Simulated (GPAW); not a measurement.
Runs of GPAW 26.7.0 on Cu. The structure is hexagonal, space group P6_3/mmc (No. 194). Conventional cell: a = 2.531 Å, b = 2.531 Å, c = 8.262 Å, α = 90.00°, β = 90.00°, γ = 120.00°. Cu (site symmetry -6m2) is surrounded by 12 Cu at 2.53 Å. Cu (site symmetry -3m) has 12 Cu at 2.53 Å as nearest neighbours. This isn't the form of Cu at room conditions, which is fcc.

```tsv
task	level	potentials or basis	cell	k mesh	band path	band points	optimizer	fmax	max steps	mesh quality	gap on the mesh (eV)	pressure (GPa)	relaxed volume (Å³/atom)
band structure	LDA	the program's PAW data sets (release 1.2.1) made for this functional, pw	as given	8 × 8 × 2	GMKGALHA,LM,KH	60	-	-	-	coarse	-	(a)	-
relaxation of cell and atoms	PBEsol+D3(BJ)	PAW data sets generated in the run's folder for this functional, pw	relaxed	8 × 8 × 2	-	-	BFGS	0.02 eV/Å	60	coarse	none	-0.1	10.98
relaxation of cell and atoms	PBEsol	PAW data sets generated in the run's folder for this functional, pw	relaxed	8 × 8 × 2	-	-	BFGS	0.02 eV/Å	60	coarse	none	-0.1	(b)
relaxation of cell and atoms	PBEsol+D3	PAW data sets generated in the run's folder for this functional, pw	relaxed	8 × 8 × 2	-	-	BFGS	0.02 eV/Å	60	coarse	none	-0.1	11.01
single point	PBEsol	PAW data sets generated in the run's folder for this functional, pw	as given	12 × 12 × 4	-	-	-	-	-	not flagged	none	0.1	-
```

Alike in all rows: no spin polarisation; cutoff (eV) 600; smearing fermi-dirac 0.05 eV.

**Question.** Estimate the missing entries.

**Answer.** (a) -6.8; (b) 11.50.

Caveats: some runs use coarse meshes; the real-space grid changes only in steps as the cell moves (some runs); pairwise dispersion overbinds metals, which lowers pressure and volume (some runs).

A k mesh can miss the band edges.

A gap of «none» marks a metal or a gap under the smearing width.

Not every run made on this cell is shown here.

Wall time of the runs with 4 atoms in the input: LDA band structure, 89 s; PBEsol single point, 1.9 min; PBEsol cell relaxation, 2.4 min; PBEsol+D3(BJ) cell relaxation, 2.9 min; PBEsol+D3 cell relaxation, 3 min. They ran on one thread of AMD EPYC 7R43 (Zen 3) or Intel Xeon Platinum 8488C (Sapphire Rapids). The times give a sense of scale, and aren't a controlled comparison. The hosts were shared with other jobs, which can slow a run.
